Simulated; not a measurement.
# NbSiAs: the cost of one run

Method: reference: DFT, PBE, plane waves, PAW.

2 further runs of the same task are left out: 1 for a known fault of the program, 1 that didn't finish.

## 1. The starting structure

The structure is tetragonal, space group P4/nmm (No. 129). The conventional cell has a = 3.506 Å, b = 3.506 Å, c = 7.906 Å, α = 90.00°, β = 90.00°, γ = 90.00°. Nb (site symmetry 4mm) has 4 Si at 2.67 Å and 5 As at 2.69 to 2.83 Å as nearest neighbours. Around Si (site symmetry -4m2) lie 4 Si at 2.48 Å and 4 Nb at 2.67 Å. Around As (site symmetry 4mm) lie 5 Nb at 2.69 to 2.83 Å.

As a file:

```
Nb Si As
1.0
     3.50606    0.00000    0.00000
     0.00000    3.50606    0.00000
     0.00000    0.00000    7.90592
Nb Si As
2 2 2
Direct
  0.50000 0.00000 0.25454
  0.00000 0.50000 0.74546
  0.00000 0.00000 0.00000
  0.50000 0.50000 0.00000
  0.50000 0.00000 0.61256
  0.00000 0.50000 0.38744
```

## 2. Baseline

input.yaml reads:

```yaml
crystal:
  lattice:
    - [3.506057658, 0.0, 0.0]
    - [0.0, 3.506057658, 0.0]
    - [0.0, 0.0, 7.9059200136]
  atoms:
    - { symbol: Nb, position: [0.5, 0.0, 0.2545411559] }
    - { symbol: Nb, position: [0.0, 0.5, 0.7454588441] }
    - { symbol: Si, position: [0.0, 0.0, 0.0] }
    - { symbol: Si, position: [0.5, 0.5, 0.0] }
    - { symbol: As, position: [0.5, 0.0, 0.6125581788] }
    - { symbol: As, position: [0.0, 0.5, 0.3874418212] }
kpoints:
  mp_grid: { grid: [6, 6, 2] }
hamiltonian:
  xc: pbe
scf:
  occupations: { method: fermi_dirac, width: 0.02 }
  n_extra_bands: 5
output:
  forces: true
  stress: true
  eigenvalues: true
```

Run with:

```
dft run input.yaml --threads 4 --pin off --max-ram 4608MiB --backend cpu --events-out ev --progress --plain --runs-dir out
```

What time and memory should one allow on 4 threads of Arm Neoverse N1, shared host?

About 2.3 s, with a peak of 0.44 GiB.
